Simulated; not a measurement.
SrN2: Boltzmann equation against the high-temperature formula, calculated with an electronic-structure code

Space group I4/mmm (No. 139), 3 atoms in the cell of the first input below: a = 4.156 Å, b = 4.156 Å, c = 4.156 Å, α = 124.90°, β = 124.90°, γ = 81.71°.

The structure is a measured one, not always of the ambient phase, relaxed without spin–orbit coupling to zero pressure (pressure 0.0 GPa with this functional, without spin–orbit coupling). Functional: PBE.

Input:

```yaml
crystal:
  lattice:
    - [-1.9224652666, 1.9224652666, 3.1438425059]
    - [1.9224652666, -1.9224652666, 3.1438425059]
    - [1.9224652666, 1.9224652666, -3.1438425059]
  atoms:
    - { symbol: Sr, position: [0.0, 0.0, 0.0] }
    - { symbol: "N", position: [0.4006189578, 0.4006189578, 0.0] }
    - { symbol: "N", position: [0.5993810422, 0.5993810422, 0.0] }
basis:
  ecutwfc: 420
  ecutrho_ratio: 4
kpoints:
  mp_grid: { grid: [12, 12, 12] }
hamiltonian:
  xc: pbe
scf:
  occupations: { method: methfessel_paxton, width: 0.2 }
output: {}
phonons:
  supercell: [2, 2, 2]
  qpath:
    path:
      - [[0.0, 0.0, 0.0], [0.0, 0.0, 0.5], [0.25, 0.25, 0.25], [0.0, 0.5, 0.0], [0.0, 0.0, 0.0], [0.5, 0.5, -0.5], [0.3434836, 0.6565164, -0.3434836]]
      - [[-0.3434836, 0.3434836, 0.3434836], [0.0, 0.0, 0.0]]
      - [[0.0, 0.0, 0.5], [-0.18696721, 0.18696721, 0.5]]
      - [[0.5, 0.5, -0.18696721], [0.5, 0.5, -0.5]]
    npoints: 6
  electrical_resistivity: { mesh: [24, 24, 24], temperatures: [50, 100, 200, 300, 500] }
  superconductivity: { mesh: [24, 24, 24], eliashberg_equations: false }
```

```bash
dft run input.yaml --threads 8 --pin off --max-ram 15360MiB --backend cpu --events-out ev --progress --plain --runs-dir out
```

Time: 4.1 min on 8 threads of Arm Neoverse V2 (shared host), peak memory 4.2 GiB.

λ_tr,xx from the finest mesh down: 0.338, 0.339, 0.304. The next coarser mesh moves the resistivity at 300 K by 3 % along the axis that moves most.

The run gives λ_tr,xx = 0.338 and a Drude plasma energy ħω_p,xx = 4.14 eV.

Task: Estimate the resistivity along x at 300 K from the high-temperature formula.

Result: ħ/τ = 2π λ_tr k_B T = 0.0549 eV and ρ = 1/(ε0 ω_p² τ) = 23.82 μΩ cm. The Boltzmann solution gives 20.25 μΩ cm, so the estimate is 18 % high.

```json
{"T (K)": "50", "ρ_xx (μΩ cm)": "0.60", "ρ_zz (μΩ cm)": "0.31", "formula, xx": "3.97", "R_H, field along x (10⁻¹¹ m³/C)": "-20.1", "R_H, field along z (10⁻¹¹ m³/C)": "24.1"}
{"T (K)": "100", "ρ_xx (μΩ cm)": "3.50", "ρ_zz (μΩ cm)": "1.70", "formula, xx": "7.94", "R_H, field along x (10⁻¹¹ m³/C)": "-20.7", "R_H, field along z (10⁻¹¹ m³/C)": "18"}
{"T (K)": "200", "ρ_xx (μΩ cm)": "11.93", "ρ_zz (μΩ cm)": "5.91", "formula, xx": "15.88", "R_H, field along x (10⁻¹¹ m³/C)": "-20.6", "R_H, field along z (10⁻¹¹ m³/C)": "14.9"}
{"T (K)": "300", "ρ_xx (μΩ cm)": "20.25", "ρ_zz (μΩ cm)": "10.07", "formula, xx": "23.82", "R_H, field along x (10⁻¹¹ m³/C)": "-20.6", "R_H, field along z (10⁻¹¹ m³/C)": "14.2"}
{"T (K)": "500", "ρ_xx (μΩ cm)": "36.52", "ρ_zz (μΩ cm)": "18.14", "formula, xx": "39.69", "R_H, field along x (10⁻¹¹ m³/C)": "-20.5", "R_H, field along z (10⁻¹¹ m³/C)": "13.6"}
```

The sign of R_H depends on the direction of the field, so it shows no single kind of carrier. At 300 K the next coarser mesh moves R_H by up to 7 %.

At 50 K the solution is 0.15 times the linear formula, and at 500 K 0.92 times. The formula is meant for temperatures above the phonon energies and for bands that vary little within k_B T.

Caveats: small supercell, couplings not converged in it.

The linear formula overestimates ρ_xx at every temperature, but its relative error shrinks steadily on heating. This is the expected effect of phonon quantisation: the formula gives every mode its classical population, whereas modes with energies well above k_B T scatter few electrons. In a compound of heavy Sr and light N₂ units, the nitrogen-dominated modes probably account for much of the deficit that remains at the upper temperatures.

The resistivity along x stays at roughly twice that along z, although both change greatly. This suggests that the anisotropy comes mainly from the Fermi velocities rather than from particular phonons. Metallic conduction itself fits a diazenide picture, in which charge transferred from Sr partly fills the N₂ π* levels.

The Hall coefficient for field along z falls markedly on heating while that for field along x barely moves. A probable reason is that the scattering becomes more even over a Fermi surface of mixed curvature, with no change in carrier density needed. The convergence of the two resistivities supports the formula's high-temperature limit, but does not independently test the coupling strength they share.
